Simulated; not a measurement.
Single points with r2SCAN, PAW, spin-restricted, at the geometries given.

Task: Rank them by the largest positive Bader charge, smallest first.
A.
YP (500 eV, 10×10×10 mesh on the cell that ran, as a rule the primitive one, fermi-dirac 0.1 eV)
Space group Fm-3m (No. 225). a = 5.577 Å, b = 5.577 Å, c = 5.577 Å, α = 90.00°, β = 90.00°, γ = 90.00°
```
atom  site  symmetry       x       y       z
   P    4a      m-3m  0.0000  0.0000  0.0000
   Y    4b      m-3m  0.5000  0.0000  0.0000
```
B.
TiP (500 eV, 11×11×3 mesh on the cell that ran, as a rule the primitive one, fermi-dirac 0.1 eV)
```
Ti P
1.0
     3.50273    0.00000    0.00000
    -1.75136    3.03345    0.00000
     0.00000    0.00000   11.71564
Ti P
4 4
Cartesian
  0.0000 2.0223 1.4645
  1.7514 1.0112 7.3223
  0.0000 2.0223 4.3934
  1.7514 1.0112 10.2512
  0.0000 0.0000 0.0000
  0.0000 0.0000 5.8578
  1.7514 1.0112 2.9289
  0.0000 2.0223 8.7867
```
C.
CaZn2P2 (500 eV, 7×7×4 mesh on the cell that ran, as a rule the primitive one, fermi-dirac 0.1 eV)
```cif
data_structure
_symmetry_space_group_name_H-M 'P-3m1'
_symmetry_Int_Tables_number 164
_cell_length_a 3.9827
_cell_length_b 3.9827
_cell_length_c 6.5473
_cell_angle_alpha 90.000
_cell_angle_beta 90.000
_cell_angle_gamma 120.000
_cell_volume 89.94
loop_
_atom_site_label
_atom_site_type_symbol
_atom_site_symmetry_multiplicity
_atom_site_Wyckoff_symbol
_atom_site_fract_x
_atom_site_fract_y
_atom_site_fract_z
_atom_site_occupancy
Zn1 Zn 2 d 0.33333 0.66667 0.63690 1
Ca1 Ca 1 a 0.00000 0.00000 0.00000 1
P1 P 2 d 0.33333 0.66667 0.24050 1
```

Result: C (+1.40 e), B (+1.51 e), A (+1.83 e).

Origins: YP, a database entry at a rescaled volume; CaZn2P2, a known structure type with other elements, at an estimated volume; TiP, a database entry at a rescaled volume.

Timing: 3 timed runs behind this (inputs of 2 to 8 atoms) needed 12 s to 2.4 min of wall time each, on one thread (processor not recorded). The program was a development build.
